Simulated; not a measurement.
TlInSe2: levels and charges under dearer methods

A database entry relaxed whole under PBEsol at zero pressure (I4/mcm, No. 140):

```
CELL_PARAMETERS angstrom
-3.99263 3.99263 3.40615
3.99263 -3.99263 3.40615
3.99263 3.99263 -3.40615
ATOMIC_POSITIONS crystal
Tl 0.25000 0.25000 0.00000
Tl 0.75000 0.75000 0.00000
In 0.75000 0.25000 0.50000
In 0.25000 0.75000 0.50000
Se 0.67630 0.17630 0.85259
Se 0.17630 0.32370 0.50000
Se 0.32370 0.82370 0.14741
Se 0.82370 0.67630 0.50000
```

Its volume is 27.15 Å³ an atom, -2.2 % against the entry's 27.77, a cell as deposited in COD (1990).

Single points on this cell with plane-wave PAW DFT (hybrids 420 eV; fermi-dirac occupations of width 0.020 eV; no moments): HSE06 on a 4×4×4 Γ-centred mesh; PBE0 on a 4×4×4 Γ-centred mesh. A PBEsol run on the same cell placed the band edges, to judge whether these meshes hold them.

Question: How do gap, pressure and charges move from level to level?

Answer: The runs give:

```json
{"level": "HSE06", "gap (eV), or kind": "1.00", "pressure (GPa)": "1.5", "Bader charge of Tl (e)": "+0.58", "Bader charge of In (e)": "+1.13", "Bader charge of Se (e)": "-0.86"}
{"level": "PBE0", "gap (eV), or kind": "1.60", "pressure (GPa)": "1.4", "Bader charge of Tl (e)": "+0.58", "Bader charge of In (e)": "+1.13", "Bader charge of Se (e)": "-0.86"}
```

PBE0 keeps its exact exchange at long range, where HSE06 screens it, and its gap is wider by 0.61 eV on their common mesh. Under PBEsol spin-orbit coupling moves the gap by -0.20 eV, which both lack.

Caveats: the relaxation kept the start's symmetry; HSE06 is read on its mesh and at the zone's corners, PBE0 on its mesh alone; hybrid pressures are good to a few tenths of a GPa; pressure is positive in compression.

Timing: 5 timed runs behind this (inputs of 8 atoms) needed 45 s to 7.7 min of wall time each (median 2.5 min), on 2 threads of Intel Xeon Platinum 8488C (Sapphire Rapids). Launch command: `dft run input.yaml --threads 2 --pin off --max-ram 5632MiB --backend cpu --events-out ev --progress --plain --runs-dir out`. The hosts were shared with other jobs. The program was a development build.
